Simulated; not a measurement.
**Which way does K2S + Na2Se ⇌ K2Se + Na2S run?**

Plane-wave DFT with scalar-relativistic PAW potentials, cutoff 420 eV, Γ-centred meshes chosen by cell and gap, Gaussian smearing with energies taken to zero width. Every cell was relaxed (cell and atoms) in a run of its own, within the symmetry of its start. Functional: PBEsol.

Total energies hold large constants for each element; a whole number of eV per atom of each element is taken off below, which cancels in a balanced reaction.

```csv
compound,lowest structure computed,structures tried,V (Å³/atom),gap on mesh (eV),"E (eV per formula unit, common shift removed)"
K2S,Fm-3m,1,32.90,2.35,-3.1889
Na2Se,Fm-3m,1,25.88,2.00,-3.0769
K2Se,Fm-3m,1,36.72,2.11,-3.5315
Na2S,Fm-3m,1,22.90,2.43,-2.8458
```

Question: Work out the reaction energy at 0 K.

Answer: ΔE = E(K2Se) + E(Na2S) − E(K2S) − E(Na2Se) = -0.112 eV, or -11 kJ per mole of reaction (-19 meV/atom). The right side is lower: K takes Se and Na takes S. The smaller cation ends with the smaller anion, the pairing that gives the greater sum of ionic lattice energies, which go as 1/(r₊ + r₋). All four are computed as solids; where they are solids at ordinary conditions entropy changes little. A lower structure that wasn't tried would shift the value, and mixed crystals may lie lower than either side.

Run times: 4 timed runs behind this (PBEsol cell relaxation; inputs of 3 atoms) needed 4 to 8.3 s of wall time each, on 1 to 4 threads of various Arm Neoverse and Intel Xeon processors (where recorded). Some hosts were shared, so the times are rough. The program was a development build.
